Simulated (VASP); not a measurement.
Set up this calculation in VASP 6.6.1, as the native input.

* Task: single point
* Functional: PBEsol
* Potentials or basis: VASP PAW PBE potentials, release 64 (Ti_sv, O)
* Cutoff: 520 eV
* k mesh: 6 × 6 × 9
* Occupations: fermi-dirac, width 0.05 eV
* Spin: no spin polarisation
* Ladder: free
* Further INCAR settings: ALGO = Normal; EDIFF = 1e-07; NBANDS = 36

The structure of TiO lies in POSCAR:

```
TiO
1.0
    4.9890877720      0.0000000000      0.0000000000
   -2.4945438860      4.3206767523      0.0000000000
    0.0000000000      0.0000000000      2.8733134400
Ti O
3 3
Direct
   -0.0046740000     -0.0096470000      0.0173020000
    0.3191840000      0.6540730000      0.4928320000
    0.6568660000      0.3218940000      0.4951370000
    0.0027600000      0.3935020000      0.0035090000
    0.3896170000     -0.0031070000      0.0059000000
    0.6037130000      0.6024150000     -0.0038620000
```

The cell comes from a database or a generator and needn't be the stable form of this composition.

The cell isn't the ideal one: atoms moved at random, drawn with an rms of 0.05 Å.

One way to write it, as run:

INCAR

```
  ALGO = Normal
  EDIFF = 1E-7
  ENCUT = 520
  GGA = PS
  ISIF = 2
  ISMEAR = -1
  KPAR = 2
  LASPH = True
  LCHARG = False
  LREAL = False
  LWAVE = False
  NBANDS = 36
  NELM = 80
  PREC = Accurate
  SIGMA = 0.05
```

KPOINTS

```
k-points
0
Gamma
  6 6 9
```

Potentials or basis: VASP PAW PBE potentials, release 64 (Ti_sv, O).

The run is started by

```sh
$ cat potpaw_PBE.64/Ti_sv/POTCAR potpaw_PBE.64/O/POTCAR > POTCAR
$ mpirun -np 2 vasp_std > vasp.out
```

Results of the run:

* Pressure: -4.5 GPa
* Largest force: 0.911 eV/Å
* Band gap on the k mesh: none (metal or under the smearing width)

Caveat: the PAW data sets were made with another functional, which shifts forces and pressure a little; semilocal functionals often make such compounds metallic where correlation or magnetic order opens a gap, which also shifts bond lengths.

Wall time 3 min on 2 MPI ranks on Intel(R) Xeon(R) Platinum 8259CL CPU @ 2.50GHz (Skylake/Cascade Lake), with other jobs on the host, peak memory 0.38 GiB a rank.
